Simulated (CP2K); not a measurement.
## BW in CP2K: the effect of functional

BW:

```
W B
1.0
     4.52618    0.00000    0.00000
    -3.42182    2.96268    0.00000
     0.00000    0.00000    3.09513
W B
2 2
Direct
  0.14461 0.85539 0.25000
  0.85539 0.14461 0.75000
  0.43898 0.56102 0.25000
  0.56102 0.43898 0.75000
```

The cell comes from a database or a generator and needn't be the stable form of this composition.

Alike in all runs:

```yaml
Program: CP2K 2026.2
Potentials_or_basis: POTENTIAL_UZH W GTH-PBE-q14, B GTH-PBE-q3; TZVP-MOLOPT-PBE-GTH basis
Density_cutoff: 9184 eV
k_mesh: 9 × 9 × 9
Occupations: fermi-dirac, width 0.05 eV
Spin: no spin polarisation
```

```csv
functional,pressure (GPa),largest force (eV/Å)
LDA,-6.7,0.10
PBEsol,-4.4,0.08
PW91,2.3,0.05
BLYP,12.4,0.13
OLYP,-7.3,0.08
M06-L,?,?
```

Question: What does the run with functional M06-L give?

Answer: Pressure -3.9 GPa; largest force 0.17 eV/Å.

Caveats: the potentials were made for another functional, which shifts forces and pressure; the basis of atomic orbitals isn't converged, which shifts pressures, moduli and gaps.

Runs at the PBE level aren't shown here.

Wall time of the runs with 4 atoms in the input: LDA band structure, 2.9 min; PBEsol band structure, 3 min; PW91 single point, 3.2 min; OLYP single point, 3.5 min; BLYP single point, 3.8 min; M06-L band structure, 7.1 min. They ran on one thread of Arm Neoverse V1. Each time covers all that its run computed. The hosts were shared, so the times are rough.
